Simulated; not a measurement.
The system is MgSe.

```
Se Mg
1.0
     0.00000    2.96893    2.96893
     2.96893    0.00000    2.96893
     2.96893    2.96893    0.00000
Se Mg
1 1
Direct
  0.75000 0.75000 0.75000
  0.00000 0.00000 0.00000
```

The cell comes from a database or a generator and needn't be the stable form of this composition.

Base run:

```yaml
Program: an electronic-structure code
Functional: PBEsol
Potentials_or_basis: built-in PAW
Cutoff: "420 eV (not typed: the program's choice for these potentials)"
k_mesh: 8 × 8 × 8
Occupations: fermi-dirac, width 0.05 eV
Spin: no spin polarisation
```

Its results: band gap on the k mesh 2.52 eV, direct; pressure 0.0 GPa.

Question: The run is repeated on the same cell with these changes: functional from PBEsol to LDA. What comes out?

Answer: Band gap on the k mesh 2.40 eV, direct; pressure -1.6 GPa.

LDA binds more tightly than PBEsol, so the same cell stands under less pressure.

Caveats: the PAW data sets come from PBE, with cores solved anew for the run's functional, which leaves a small shift of forces and pressure.

Wall-clock times with 2 atoms in the input: PBEsol band structure, 4 s; LDA band structure, 5.4 s. They ran on 2 threads of Intel Xeon at 2.7 GHz. The times give a sense of scale, and aren't a controlled comparison. The hosts were shared, and the program was a development build.
